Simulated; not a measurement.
**RbBr: competing structures**

Method: DFT PBE, scalar-relativistic, plane waves, PAW. Settings: cutoff 420 eV, Γ-centred meshes no coarser than 0.19 Å⁻¹ for metals and 0.3 Å⁻¹ for insulators (2π included), Gaussian smearing.

All energies are static (0 K, no zero-point motion). Only the structures computed here compete, so a lower one can exist. No run is spin-polarised.

```
#                  started from         space group  atoms  V (Å³/atom)  ΔE (meV/atom)  gap on mesh (eV)  rattle test
1                 database cell     Fm-3m (No. 225)      2         43.2              0              4.19            -
2          nickel arsenide type  P6_3/mmc (No. 194)      4         43.2             25              4.14      returns
3  sites of a reported SnS cell       Cmcm (No. 63)      4         40.1             46              3.98            -
4                 database cell     Pm-3m (No. 221)      2         36.9             55              3.93            -
5            CoSn type, changed    P6/mmm (No. 191)      6         47.3            183              2.62            -
```

The lowest structure: Space group Fm-3m (No. 225), cubic, a = 7.017 Å. Rb is coordinated by 6 Br at 3.51 Å; Br has 6 Rb at 3.51 Å. Its energy against the elements is -1.769 eV/atom. Energies over the elements count from the lowest elemental structures computed at the same level, with no empirical corrections.

```xyz
2
Lattice="0.0000 3.5087 3.5087 3.5087 0.0000 3.5087 3.5087 3.5087 0.0000" Properties=species:S:1:pos:R:3 pbc="T T T"
Rb    0.0000    0.0000    0.0000
Br    3.5087    3.5087    3.5087
```

The second: Space group P6_3/mmc (No. 194), hexagonal, a = 4.846 Å, c = 8.507 Å. Rb is coordinated by 6 Br at 3.51 Å; Br is coordinated by 6 Rb at 3.51 Å.

Task: Which structure would take over first under pressure, if all were incompressible?

Result: Number 4, Pm-3m (No. 221), has the least ΔE/ΔV: 55 meV/atom over 43.19 − 36.86 Å³/atom, about 1.4 GPa. This crude estimate ignores compression.

Run times: 16 of the runs behind this took 1.2 to 57 s of wall time each (median 5.8 s), on 1 to 4 threads of various AMD EPYC, Arm Neoverse and Intel Xeon processors (where recorded). Some hosts were shared, so the times are rough. The program was a development build.
